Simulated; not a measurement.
Na: competing structures

Theory: DFT r2SCAN, scalar-relativistic, plane waves, PAW. All cells share a 500 eV cutoff and Γ-centred k meshes spaced at most 0.3 Å⁻¹ (0.19 for metals, 2π included).

Temperature and zero-point effects are left out. The comparison covers the computed candidates alone. The k mesh leaves about 4 meV/atom of noise in metals. No run is spin-polarised.

```tsv
#	started from	space group	atoms	V (Å³/atom)	ΔE (meV/atom)	gap on mesh (eV)
1	database cell	C2/m (No. 12)	3	37.7	0	0.00
2	database cell	Im-3m (No. 229)	1	37.6	1	0.00
3	database cell	P6_3/mmc (No. 194)	2	37.8	1	0.00
4	iodine type, changed	I4/mmm (No. 139)	1	37.8	1	0.00
5	fcc type	Fm-3m (No. 225)	1	37.7	1	0.00
6	samarium (9R) type	R-3m (No. 166)	3	37.9	2	0.00
7	database cell	P6_3/mmc (No. 194)	4	37.8	2	0.00
8	omega type	P6/mmm (No. 191)	3	38.0	13	0.00
9	database cell	Pm-3n (No. 223)	8	38.0	17	0.00
10	alpha-gallium type, changed	Fmmm (No. 69)	2	38.5	39	0.00
11	database cell	Pnma (No. 62)	8	38.9	46	0.00
12	simple hexagonal type	P6/mmm (No. 191)	1	38.8	71	0.00
13	beta-tin type	I4_1/amd (No. 141)	2	38.8	77	0.00
14	simple cubic type	Pm-3m (No. 221)	1	39.8	127	0.00
15	alpha-boron type, changed	R-3m (No. 166)	12	45.3	159	0.00
16	diamond type	Fd-3m (No. 227)	2	55.2	389	0.00
```

The first two are tied within the noise. The first: Space group C2/m (No. 12), monoclinic, a = 6.473 Å, b = 3.794 Å, c = 9.530 Å, β = 104.8°. Na on Wyckoff site a (1 atom of the primitive cell) is coordinated by 12 Na at 3.73–3.83 Å; Na on Wyckoff site i (2 atoms of the primitive cell) is coordinated by 12 Na at 3.73–3.83 Å.

```cif
data_structure
_symmetry_space_group_name_H-M 'C2/m'
_symmetry_Int_Tables_number 12
_cell_length_a 6.4730
_cell_length_b 3.7942
_cell_length_c 9.5304
_cell_angle_alpha 90.000
_cell_angle_beta 104.820
_cell_angle_gamma 90.000
_cell_volume 226.28
loop_
_atom_site_label
_atom_site_type_symbol
_atom_site_symmetry_multiplicity
_atom_site_Wyckoff_symbol
_atom_site_fract_x
_atom_site_fract_y
_atom_site_fract_z
_atom_site_occupancy
Na1 Na 2 a 0.00000 0.00000 0.00000 1
Na2 Na 4 i 0.72827 0.50000 0.66668 1
```

The second: Space group Im-3m (No. 229), cubic, a = 4.223 Å. Na is coordinated by 8 Na at 3.66 Å and 6 Na at 4.22 Å.

Run times: 28 of the runs behind this (r2SCAN cell relaxation) took 5.8 s to 12 min of wall time each (median 64 s), on 1 to 8 threads of various Arm Neoverse and Intel Xeon processors (where recorded). Some hosts were shared, and the program was a development build.
